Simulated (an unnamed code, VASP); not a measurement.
Two plane-wave programs on ZrS

File INCAR:

```
SYSTEM = ZrS
ALGO = Normal
EDIFF = 1E-6
EDIFFG = -0.005
ENCUT = 600
GGA = PE
IBRION = 2
ISIF = 3
ISMEAR = -1
LASPH = .True.
LCHARG = .False.
LREAL = .False.
LWAVE = .False.
NELM = 100
NSW = 100
PREC = Accurate
SIGMA = 0.02
```

Contents of KPOINTS:

```
k-points
0
Gamma
  8 8 8
  0 0 0
```

Contents of POSCAR:

```
ZrS
1.0
    0.0000000000      2.6250000000      2.6250000000
    2.6250000000      0.0000000000      2.6250000000
    2.6250000000      2.6250000000      0.0000000000
Zr S
1 1
Direct
    0.0000000000      0.0000000000      0.0000000000
    0.5000000000      0.5000000000      0.5000000000
```

Input for the unnamed code:

```yaml
crystal:
  lattice:
    - [0.0, 2.625, 2.625]
    - [2.625, 0.0, 2.625]
    - [2.625, 2.625, 0.0]
  atoms:
    - { symbol: Zr, position: [0.0, 0.0, 0.0] }
    - { symbol: S, position: [0.5, 0.5, 0.5] }
kpoints:
  mp_grid: { grid: [8, 8, 8] }
scf:
  occupations: { method: fermi_dirac, width: 0.02 }
hamiltonian:
  xc: pbe
  pseudopotentials: { kind: paw }
output:
  forces: true
  stress: true
  efg: { contact_densities: true }
relax:
  f_tol: 0.005
  max_steps: 80
  cell: {}
```

Alike in both runs: task relaxation of cell and atoms; functional PBE; k mesh 8 × 8 × 8; occupations fermi-dirac, width 0.02 eV; no spin polarisation.

|  | VASP | unnamed code |
| --- | --- | --- |
| version | VASP 6.6.1 | unnamed code |
| potentials or method | VASP PAW PBE potentials, release 64 (Zr_sv, S) | PAW with the unnamed code's default frozen-core files, scalar-relativistic |
| plane-wave cutoff (eV) | 600 | 420 |
| valence electrons in the cell | 18 | 18 |

|  | VASP | unnamed code | unnamed code less VASP |
| --- | --- | --- | --- |
| relaxed volume (Å³/atom) | 17.85 | 17.85 | -0.006 |
| relaxed cell length with the largest relative difference (Å) | 3.696 | 3.696 | -0.0004 |
| energy change over the relaxation (meV/atom) | -1 | -1 | -0.1 |

The unnamed code warned: «gradients_without_spin_orbit».

Cost of the runs:

|  | unnamed code | VASP |
| --- | --- | --- |
| wall time | 3.3 s | not given |
| run on | 1 thread | 1 core |
| processor | AMD EPYC 9R45 (Zen 5) | AMD EPYC 7R13 (Zen 3) |
| launch command | `dft run input.yaml --threads 1 --pin off --max-ram 2048MiB --backend cpu --events-out ev --progress --plain --runs-dir out` | `mpirun -np 1 vasp_std > vasp.out` |

Each run was timed once on a host shared with other jobs, which can slow it. The unnamed code's time covers its whole relaxation, of 4 steps. The unnamed code was a development build.
